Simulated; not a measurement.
Crystal: MgSe.

```
Se Mg
1.0
     0.00000    2.72550    2.72550
     2.72550    0.00000    2.72550
     2.72550    2.72550    0.00000
Se Mg
1 1
Direct
  0.50000 0.50000 0.50000
  0.00000 0.00000 0.00000
```

| Item | Value |
| --- | --- |
| Program | unnamed code |
| Task | relaxation of cell and atoms |
| Functional | HF |
| Potentials or basis | built-in PAW |
| Cutoff | 420 eV (not typed: the program's choice for these potentials) |
| k mesh | 4 × 4 × 4 |
| Occupations | fermi-dirac, width 0.05 eV |
| Spin | no spin polarisation |

At the start: volume 20.25 Å³/atom.

Question: How do energy, volume and symmetry change on relaxing?

Answer: It ends after 5 steps and the volume is 21.71 Å³/atom (+7.2 %); space group Fm-3m (No. 225, to 0.05 Å).

The path:
```tsv
step	energy change (eV)	largest force (eV/Å)	volume (Å³)
1	0.0000	0.0000	40.49
2	-0.0372	0.0000	44.47
3	-0.0422	0.0000	43.53
4	-0.0423	0.0000	43.42
5	-0.0434	0.0000	43.42
```

Final structure:
```yaml
crystal:
  lattice:
    - [0.00000, 2.78961, 2.78961]
    - [2.78961, 0.00000, 2.78961]
    - [2.78961, 2.78961, 0.00000]
  atoms:
    - { symbol: Se, position: [0.50000, 0.50000, 0.50000] }
    - { symbol: Mg, position: [0.00000, 0.00000, 0.00000] }
```

Caveat: the k mesh is coarse (spacing up to 0.50 Å⁻¹), so the values aren't converged, least of all with exact exchange; the plane-wave basis is chosen anew once the cell has moved, so the energies of steps on either side of that aren't comparable; the PAW data sets come from PBE, with cores solved anew for the run's functional, which leaves a small shift of forces and pressure.

Cost: a run of the HF cell relaxation behind this (2 atoms in its input) took 32 s on 2 threads of Arm Neoverse V1, with a peak memory of 0.64 GiB. Command: `dft run input.yaml --threads 2 --pin off --max-ram 5632MiB --backend cpu --events-out ev --progress --plain --runs-dir out`. The host was shared with other jobs. The program was a development build.
